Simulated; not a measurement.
C2H5OH on a (001) slab of WS2 (R3m (No. 160)), 3 planes, outer planes S (top) and S (bottom), 1 a cell of 34.5 Å², relaxed and still whole (its atoms last):

```xyz
21
Lattice="6.3144 0.0000 0.0000 -3.1572 5.4684 0.0000 0.0000 0.0000 23.2331" Properties=species:S:1:pos:R:3 pbc="T T T"
S     3.1572    1.8228    8.0000
S     1.5786    4.5570    8.0000
S     0.0000    1.8228    8.0000
S    -1.5786    4.5570    8.0000
W     1.5766    0.9106    9.5780
W     0.0008    3.6444    9.5788
W     4.7386    0.9110    9.5768
W     3.1566    3.6474    9.5744
S     3.1590    1.8244   11.1450
S     1.5788    4.5574   11.1560
S     0.0001    1.8223   11.1588
S    -1.5793    4.5542   11.1536
C     3.6038    0.8037   14.6758
C     2.1627    1.2010   14.4034
O     1.9759    2.6177   14.2887
H     3.7011   -0.2884   14.7596
H     3.9668    1.2595   15.6054
H     4.2615    1.1323   13.8569
H     1.7944    0.6944   13.4919
H     1.5087    0.8895   15.2283
H     2.5997    2.9350   13.6149
```

All numbers below come from an electronic-structure code, DFT PBE+D3(BJ), scalar-relativistic, plane waves, PAW. Plane waves to 420 eV, a k mesh through Γ of 3×3×1 on the computed 21-atom cell and Gaussian smearing (0.05 eV); no spin polarisation. The cell repeats along c with a dipole correction in the vacuum.

It binds with 0.39 eV a molecule against the clean slab and the free molecule (no zero-point or thermal terms); its shortest contact is H–S 2.77 Å. Take first-order desorption with no barrier to adsorption, no reaction on the face and an assumed prefactor of 10^13 s⁻¹.

Q: How long does a molecule stay at 473 K?

A: τ = ν⁻¹·exp(E/k_BT) with k_BT = 0.0408 eV: E/k_BT = 9.6, so τ ≈ 1×10^-9 s. At about one hit a site a second (10⁻⁶ mbar) the coverage is near τ × 1 s⁻¹, so a layer needs roughly 7×10^2 mbar.

Q: Where does its peak lie in a desorption experiment heated at 5 K/s?

A: The peak obeys E/(k_B·T_p²) = (ν/β)·exp(−E/k_BT_p). Solving gives T_p ≈ 151 K (E/k_BT_p = 29.9). An error of 0.1 eV in E moves it by about 39 K, and larger molecules have larger prefactors, which lowers it.

Q: Is this physisorption or chemisorption?

A: The tightest contact, C–S 3.46 Å, is 1.91 times the sum of covalent radii, and deformation and lateral interaction add up to -0.07 eV; under 0.01 e cross the plane between them. This is physisorption.

The reference crystal is a form of WS2, which isn't its usual structure.

Wall-clock times, where recorded: PBE+D3(BJ) single point (3 runs, 9 to 21 atoms), 6.1 to 29 s each on 2 threads; PBE+D3(BJ) cell relaxation (3 atoms), 29 s on one thread; PBE+D3(BJ) relaxation (5 runs, 9 to 21 atoms), 19 s to 20 min each on 2 to 4 threads. They ran on various AMD EPYC and Arm Neoverse processors. Launch command of the longest: `dft run input.yaml --threads 2 --pin off --max-ram 6144MiB --backend cpu --events-out ev --progress --plain --runs-dir out`. The times give a sense of scale, and aren't a controlled comparison. The hosts were shared, and the program was a development build.
